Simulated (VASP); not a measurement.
# B (P6/mmm) in VASP: notebook

Runs on B. Level: LDA. Tasks: single point.

Everything below comes from runs of VASP 6.6.1. Logs are shortened: lines on timing, memory, paths and dates and some standing lists are left out, and cuts for length are marked.

### 1 Starting point

The structure is hexagonal, space group P6/mmm (No. 191). Conventional cell: a = 1.834 Å, b = 1.834 Å, c = 3.133 Å, α = 90.00°, β = 90.00°, γ = 120.00°. B (site symmetry 6/mmm) is surrounded by 6 B at 1.83 Å.

This isn't the form of B at room conditions, which is rhombohedral.

### 2 Single point, LDA

Input file INCAR:

```
PREC = Accurate ; ENCUT = 520
EDIFF = 1E-6 ; ISMEAR = 0
SIGMA = 0.15 ; LREAL = F
LASPH = T ; NELM = 100
ALGO = Fast ; ISIF = 2
LWAVE = F ; LCHARG = F
GGA = CA ; NBANDS = 8
```

Input file KPOINTS:

```
Automatic mesh
0
Gamma
  36 36 14
```

Input file POSCAR:

```
B
1.0
    1.8338909766      0.0000000000      0.0000000000
   -0.9169454883      1.5881961735      0.0000000000
    0.0000000000      0.0000000000      3.1329124404
B
1
Direct
    0.0000000000      0.0000000000      0.0000000000
```

Potentials or basis: VASP PAW LDA potentials, release 64 (B).

Started as:

```console
> cat potpaw_LDA.64/B/POTCAR > POTCAR
> mpirun -np 1 vasp_std > vasp.out
```

OUTCAR:

```text
PREC = Accurate
   ENCUT = 520
   EDIFF = 1E-6
   ISMEAR = 0
   LREAL = F
   LASPH = T
   NELM = 100
   ISIF = 2
   GGA = CA

 ion  position               nearest neighbor table
   1  0.000  0.000  0.000-

  LATTYP: Found a hexagonal cell.
 ALAT       =     1.8338909766
 C/A-ratio  =     1.7083417064

  Lattice vectors:

 A1 = (   1.8338909766,   0.0000000000,   0.0000000000)
 A2 = (  -0.9169454883,   1.5881961735,   0.0000000000)
 A3 = (   0.0000000000,   0.0000000000,   3.1329124404)

Analysis of symmetry for initial positions (statically):
=====================================================================
 Subroutine PRICEL returns:
 Original cell was already a primitive cell.

 Routine SETGRP: Setting up the symmetry group for a
 hexagonal supercell.

 Subroutine GETGRP returns: Found 24 space group operations
 (whereof 24 operations were pure point group operations)
 out of a pool of 24 trial point group operations.

The static configuration has the point symmetry D_6h.

Analysis of symmetry for dynamics (positions and initial velocities):
=====================================================================
 Subroutine PRICEL returns:
 Original cell was already a primitive cell.

 Routine SETGRP: Setting up the symmetry group for a
 hexagonal supercell.

 Subroutine GETGRP returns: Found 24 space group operations
 (whereof 24 operations were pure point group operations)
 out of a pool of 24 trial point group operations.

The dynamic configuration has the point symmetry D_6h.

 Subroutine INISYM returns: Found 24 space group operations
 (whereof 24 operations are pure point group operations),
 and found     1 'primitive' translations

----------------------------------------------------------------------------------------

                                     Primitive cell

  volume of cell :       9.1249

  direct lattice vectors                    reciprocal lattice vectors
     1.833890977  0.000000000  0.000000000     0.545288686  0.314822569  0.000000000
    -0.916945488  1.588196174  0.000000000     0.000000000  0.629645139  0.000000000
     0.000000000  0.000000000  3.132912440     0.000000000  0.000000000  0.319191812

  length of vectors
[... 80 lines left out ...]
   EDIFF  = 0.1E-05   stopping-criterion for ELM
   LREAL  =      F    real-space projection
   EDIFFG = 0.1E-04   stopping-criterion for IOM
   NSW    =      0    number of steps for IOM
   IBRION =     -1    ionic relax: 0-MD 1-quasi-New 2-CG
   NFREE  =      0    steps in history (QN), initial steepest desc. (CG)
   ISIF   =      2    stress and relaxation
   ISYM   =      2    0-nonsym 1-usesym 2-fastsym
   POTIM  = 0.5000    time-step for ionic-motion
   TEBEG  =    0.0;   TEEND  =   0.0 temperature during run
   PSTRESS=    0.0 pullay stress
   NELECT =       3.0000    total number of electrons
   NUPDOWN=      -1.0000    fix difference up-down
   EMIN   =  10.00;   EMAX   =-10.00  energy-range for DOS
   EFERMI =   0.00;   METHOD = LEGACY
   ISMEAR =     0;   SIGMA  =   0.15  broadening in eV -4-tet -1-fermi 0-gaus
   EFERMI_NEDOS =   21; number of points for ismear=-14 and -15
   IALGO  =     68    algorithm
   IMIX   =      4    mixing-type and parameters
     AMIX     =   0.40;   BMIX     =  1.00
     AMIX_MAG =   1.60;   BMIX_MAG =  1.00
  volume/ion in A,a.u.               =       9.12        61.58
  Fermi-wavevector in a.u.,A,eV,Ry     =   1.129900  2.135201 17.370199  1.276674
  Thomas-Fermi vector in A             =   2.266595
   LORBIT       =      0    0 simple, 1 ext, 2 COOP (PROOUT), +10 PAW based schemes
   GGA     = CA    functional components
   LHFCALC =     F    Hartree Fock is set to
   AEXX    =    0.0000 exact exchange contribution
   IVDW    =     0    specifies the selected vdW correction
   LEPSILON=     F    determine dielectric tensor
   LRPA    =     F    only Hartree local field effects (RPA)
 non-spin polarized calculation
 RMM-DIIS sequential band-by-band and
 Gauss-broadening in eV      SIGMA  =   0.15
  energy-cutoff  :      520.00
  volume of cell :        9.12
 maximum number of plane-waves:       258
 NGX is ok and might be reduce to    14

 number of electron       3.0000000 magnetization

 Free energy of the ion-electron system (eV)
  ---------------------------------------------------
  ext. energy  EPLUGINS =         0.00000000
  ---------------------------------------------------
  free energy    TOTEN  =        -6.48615614 eV

  energy without entropy =       -6.48202062  energy(sigma->0) =       -6.48408838

 E-fermi :   5.4256     XC(G=0): -10.7582

 val. band max:        5.4196902324   @ k =   0.3333   0.2500   0.4286
 cond. band min:       5.4300458588   @ k =   0.3333   0.0833   0.5000
 fundamental gap:      0.0103556264
 Fermi energy:         5.4256109128

 k-point     1 :       0.0000    0.0000    0.0000
  band No.  band energies     occupation
      1     -10.2454      2.00000
      2       1.6360      2.00000
      3       9.9962      0.00000
      4      25.3904      0.00000
      5      25.3904      0.00000
      6      40.8779      0.00000
      7      45.5260      0.00000
      8      45.5260      0.00000
[... 243 lines left out ...]
 k-point    24 :       0.1389    0.0278    0.0000
  band No.  band energies     occupation
      1      -9.2236      2.00000
      2       2.9388      2.00000
      3      10.9533      0.00000
      4      21.8694      0.00000
      5      23.1509      0.00000
      6      38.5808      0.00000
      7      38.8429      0.00000
      8      47.3654      0.00000

 [... further k-points ...]

------------------------ aborting loop because EDIFF is reached ----------------------------------------

  FORCE on cell =-STRESS in cart. coord.  units (eV):
  Direction    XX          YY          ZZ          XY          YZ          ZX
  --------------------------------------------------------------------------------------
  -------------------------------------------------------------------------------------
  Total       -2.8846501     -2.8846501      0.1668918      0.0000000      0.0000000      0.0000000
  in kB     -506.4980849   -506.4980849     29.3035189      0.0000000      0.0000000      0.0000000
  external PRESSURE =    -327.8975503 kB  Pullay stress =       0.0000000 kB

 VOLUME and BASIS-vectors are now :
 -----------------------------------------------------------------------------
  energy-cutoff  :      520.00
  volume of cell :        9.12
      direct lattice vectors                 reciprocal lattice vectors
     1.833890977  0.000000000  0.000000000     0.545288686  0.314822569  0.000000000
    -0.916945488  1.588196174  0.000000000     0.000000000  0.629645139  0.000000000
     0.000000000  0.000000000  3.132912440     0.000000000  0.000000000  0.319191812

 POSITION                                       TOTAL-FORCE (eV/Angst)
 -----------------------------------------------------------------------------------
      0.00000      0.00000      0.00000         0.000000      0.000000      0.000000
 -----------------------------------------------------------------------------------
    total drift:                                0.000000     -0.000000      0.000000

  FREE ENERGIE OF THE ION-ELECTRON SYSTEM (eV)
  ---------------------------------------------------
  free  energy   TOTEN  =        -6.4861561400 eV

  energy  without entropy=       -6.4820206159  energy(sigma->0) =       -6.48408838
```

Wall time 20 s (1 thread of Intel Xeon 6975P-C (Granite Rapids), shared host); peak memory 0.16 GiB.

Results:

```
Free energy            : -6.4862 eV
Pressure               : -32.8 GPa
Band gap on the k mesh : none (metal or under the smearing width)
```

Stress tensor (GPa, compression positive):
```
-50.65   0.00   0.00
  0.00 -50.65   0.00
  0.00   0.00   2.93
```

Caveat: the pressure on the cell as given is tens of GPa.

### 3 Single point, LDA

This run uses another cell than the first one, of the same volume but with other edges.

Input file INCAR:

```
SYSTEM = B
ALGO     = Normal         ! electronic algorithm
EDIFF    = 1E-7           ! SCF threshold, eV
ENCUT    = 520            ! plane-wave cutoff, eV
GGA      = CA             ! functional
ISIF     = 2              ! what is computed and relaxed
ISMEAR   = 0              ! smearing method
LASPH    = .TRUE.         ! aspherical terms in the spheres
LCHARG   = .FALSE.        ! write CHGCAR
LREAL    = .FALSE.        ! projectors in reciprocal space
LWAVE    = .FALSE.        ! write WAVECAR
NBANDS   = 8              ! bands
NELM     = 100            ! most SCF steps
PREC     = Accurate       ! precision mode
SIGMA    = 0.15           ! smearing width, eV
```

Input file KPOINTS:

```
k-points
0
G
  36 36 14
  0 0 0
```

Input file POSCAR:

```
B
1.0
    1.7972032725      0.0000000000      0.0000000000
   -0.8986016362      1.5564236897      0.0000000000
    0.0000000000      0.0000000000      3.2621271370
B
1
Direct
    0.0000000000      0.0000000000      0.0000000000
```

Potentials or basis: VASP PAW LDA potentials, release 64 (B).

Started as:

```console
> cat potpaw_LDA.64/B/POTCAR > POTCAR
> mpirun -np 1 vasp_std > vasp.out
```

Run time: 17 s. Hardware: 1 thread of Intel Xeon 6975P-C (Granite Rapids), shared host; peak memory 0.16 GiB.

Results (log left out):

| Quantity | Value |
| --- | --- |
| Free energy | -6.6001 eV |
| Pressure | -27.7 GPa |
| Band gap on the k mesh | none (metal or under the smearing width) |

Stress tensor (GPa, compression positive):
```
-42.65   0.00   0.00
  0.00 -42.65   0.00
  0.00   0.00   2.30
```

Levels at points of the mesh, in eV from the Fermi level:
```
           k point  band 1  band 2  band 3  band 4  band 5  band 6
(0.00, 0.00, 0.00)  -16.08   -4.73    3.71   21.04   21.04   32.99
(0.50, 0.00, 0.00)   -8.02    0.10    6.12   13.64   15.45   17.21
(0.00, 0.00, 0.50)  -15.30   -8.25   12.72   18.95   21.07   21.07
(0.50, 0.00, 0.50)   -7.78    1.07    3.96    9.98   13.72   24.36
```

Caveat: so large a pressure means that the cell lies far from this level's equilibrium, or that cutoff or potentials fall short.

### 4 Single point, LDA

This run uses another cell than the first one, of the same volume but with other edges.

Input file INCAR:

```
SYSTEM = B
ALGO = Normal
EDIFF = 1E-6
ENCUT = 520
GGA = CA
ISIF = 2
ISMEAR = 0
LASPH = .TRUE.
LCHARG = .FALSE.
LREAL = .FALSE.
LWAVE = .FALSE.
NBANDS = 8
NELM = 100
PREC = Accurate
SIGMA = 0.15
```

KPOINTS is that of step 3.

Input file POSCAR:

```
B
1.0
    1.6020513316      0.0000000000      0.0000000000
   -0.8010256658      1.3874171513      0.0000000000
    0.0000000000      0.0000000000      4.1052766585
B
1
Direct
    0.0000000000      0.0000000000      0.0000000000
```

Started as:

```console
> cat potpaw_LDA.64/B/POTCAR > POTCAR
> mpirun -np 1 vasp_std > vasp.out
```

Run time: 16 s. Hardware: 1 thread of Intel Xeon 6975P-C (Granite Rapids), shared host; peak memory 0.15 GiB.

It converged, with:

| Property | Result |
| --- | --- |
| Free energy | -6.5678 eV |
| Pressure | 35.5 GPa |
| Band gap on the k mesh | none (metal or under the smearing width) |

Stress tensor (GPa, compression positive):
```
54.22  0.00  0.00
 0.00 54.22  0.00
 0.00  0.00 -1.95
```

Levels at points of the mesh, in eV from the Fermi level:
| k point | band 1 | band 2 | band 3 | band 4 | band 5 | band 6 | band 7 |
| --- | --- | --- | --- | --- | --- | --- | --- |
| (0.00, 0.00, 0.00) | -18.28 | -8.67 | 0.95 | 18.50 | 23.64 | 29.02 | 29.02 |
| (0.50, 0.00, 0.00) | -9.94 | 2.72 | 6.73 | 14.51 | 18.78 | 19.11 | 20.65 |
| (0.00, 0.00, 0.50) | -18.17 | -9.53 | 5.44 | 9.20 | 29.03 | 29.03 | 36.47 |
| (0.50, 0.00, 0.50) | -9.92 | 2.88 | 6.32 | 12.88 | 18.78 | 23.18 | 26.17 |

Caveat: the pressure on the cell as given is tens of GPa.

### 5 Single point, LDA

This run uses another cell than the first one, of the same volume but with other edges.

Input file INCAR:

```
SYSTEM = B
  PREC = Accurate
  ENCUT = 520
  EDIFF = 1E-6
  ISMEAR = 0
  SIGMA = 0.15
  LREAL = .False.
  LASPH = .True.
  NELM = 100
  ALGO = Normal
  ISIF = 2
  LWAVE = .False.
  LCHARG = .False.
  GGA = CA
  NBANDS = 8
```

Input file KPOINTS:

```
Automatic mesh
0
Gamma
  36 36 14
  0 0 0
```

Input file POSCAR:

```
B
1.0
    1.6491972967      0.0000000000      0.0000000000
   -0.8245986483      1.4282467548      0.0000000000
    0.0000000000      0.0000000000      3.8739147206
B
1
Direct
    0.0000000000      0.0000000000      0.0000000000
```

Started as:

```console
> cat potpaw_LDA.64/B/POTCAR > POTCAR
> mpirun -np 1 vasp_std > vasp.out
```

Run time: 18 s. Hardware: 1 thread of Intel Xeon 6975P-C (Granite Rapids), shared host; peak memory 0.16 GiB.

The run converged. Its results:

- Free energy: -6.7047 eV
- Pressure: 16.0 GPa
- Band gap on the k mesh: none (metal or under the smearing width)

Stress tensor (GPa, compression positive):
```
25.12  0.00  0.00
 0.00 25.12  0.00
 0.00  0.00 -2.14
```

Levels at points of the mesh, in eV from the Fermi level:
```csv
k point,band 1,band 2,band 3,band 4,band 5
"(0.00, 0.00, 0.00)",-17.69,-7.78,1.44,21.79,26.78
"(0.50, 0.00, 0.00)",-9.42,2.03,6.43,14.47,17.33
"(0.00, 0.00, 0.50)",-17.49,-9.09,6.85,11.19,26.79
"(0.50, 0.00, 0.50)",-9.39,2.30,5.77,12.14,17.34
```

Caveat: so large a pressure means that the cell lies far from this level's equilibrium, or that cutoff or potentials fall short.
